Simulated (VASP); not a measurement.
A run of VASP 6.6.1 is set up as follows.

The input INCAR:

```
ALGO = Normal ; EDIFF = 1E-7
ENCUT = 520 ; GGA = PE
ISIF = 2 ; ISMEAR = -1
LASPH = T ; LCHARG = F
LREAL = F ; LWAVE = F
NBANDS = 17 ; NELM = 100
PREC = Accurate ; SIGMA = 0.05
```

File KPOINTS:

```
k-points
0
Gamma
  8 8 6
```

File POSCAR:

```
ThSi2
1.0
    3.9850000000      0.0000000000      0.0000000000
   -1.9925000000      3.4511112341      0.0000000000
    0.0000000000      0.0000000000      4.2200000000
Th Si
1 2
Direct
   -0.0027070000     -0.0130680000     -0.0106580000
    0.6738730000      0.3299140000      0.4972490000
    0.3410070000      0.6710830000      0.4949440000
```

Potentials or basis: VASP PAW PBE potentials, release 64 (Th, Si).

The run is started by

```console
$ cat potpaw_PBE.64/Th/POTCAR potpaw_PBE.64/Si/POTCAR > POTCAR
$ mpirun -np 1 vasp_std > vasp.out
```

Question: Estimate the pressure.

Answer: 7.0 GPa.

Question: Estimate the band gap on the k mesh.

Answer: None (metal or under the smearing width).

Question: Estimate the largest force.

Answer: 0.479 eV/Å.

Forces in eV/Å, atoms in the order of the input:
```
Th   0.075  0.258  0.347
Si  -0.179  0.183 -0.189
Si   0.104 -0.440 -0.158
```

Caveat: spin-orbit coupling is left out, which moves the levels of the heavy elements.

The PBE single point behind this (3 atoms in its input) took 3.8 min on one MPI rank of Intel Xeon Platinum 8488C (Sapphire Rapids). The host was shared with other jobs, which can slow a run.
